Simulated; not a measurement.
## Gaps and dielectric constants of crystals without defects

Calculated with a plane-wave PAW code (scalar-relativistic, PAW set soft_2), not measured. Relaxed cells. The gap on the k mesh can miss the band edges; the gap over the zone comes from a search for them. Dielectric tensors: diagonal (one value where isotropic), with the ions clamped and with them free. Semilocal functionals make gaps too small and dielectric constants too large; crystals with a static constant over 60 are left out as too near to an instability.

| crystal | method | k mesh | gap on the mesh (eV) | gap over the zone (eV) | ε, ions clamped | ε, static | notes |
| --- | --- | --- | --- | --- | --- | --- | --- |
| SiO2 (group 122) | r2SCAN | 6×6×6 | 6.55 | 6.55 | 2.1 | 3.7 3.7 3.9 | – |
| AlN (group 186) | r2SCAN | 6×6×4 | 4.88 | 4.88 | 4.1 4.1 4.3 | 7.7 7.7 9.1 | a |
| SrO (group 225) | r2SCAN | 6×6×6 | 3.80 | 3.80 | 3.5 | 17.0 | – |
| MgS (group 225) | r2SCAN | 6×6×6 | 3.46 | 3.46 | 4.9 | 14.5 | a |
| CeO2 (group 225) | r2SCAN | 6×6×6 | 2.32 | 2.20 | 6.9 | 28.5 | – |
| ZnO (group 186) | r2SCAN | 6×6×4 | ? | ? | ? | ? | a |

Notes: a, dielectric response loosely converged with the k mesh.

Question: Fill in the withheld row.

Answer: gap on the mesh (eV): 1.24; gap over the zone (eV): 1.24; ε, ions clamped: 4.4 4.4 4.4; ε, static: 8.8 8.8 9.7.

With the ions clamped the mean dielectric constant rises in the order SiO2 (group 122) (2.1), SrO (group 225) (3.5), AlN (group 186) (4.2), ZnO (group 186) (4.4), MgS (group 225) (4.9), CeO2 (group 225) (6.9). Crystals with smaller gaps tend to screen more.

Cost: 18 timed runs behind this needed 1.2 s to 2 min of wall time each (median 5.9 s), on 8 threads of various Arm Neoverse and Intel Xeon processors. Of these: r2SCAN cell relaxation (6 runs, 2 to 6 atoms), 1.2 to 10 s each; r2SCAN phonon run (6 runs), 10 s to 2 min each. Launch command of the longest: `dft run input.yaml --threads 8 --pin off --max-ram 14336MiB --backend cpu --events-out ev --progress --plain --runs-dir out`. This isn't a like-for-like benchmark. The hosts were shared, and the program was a development build.
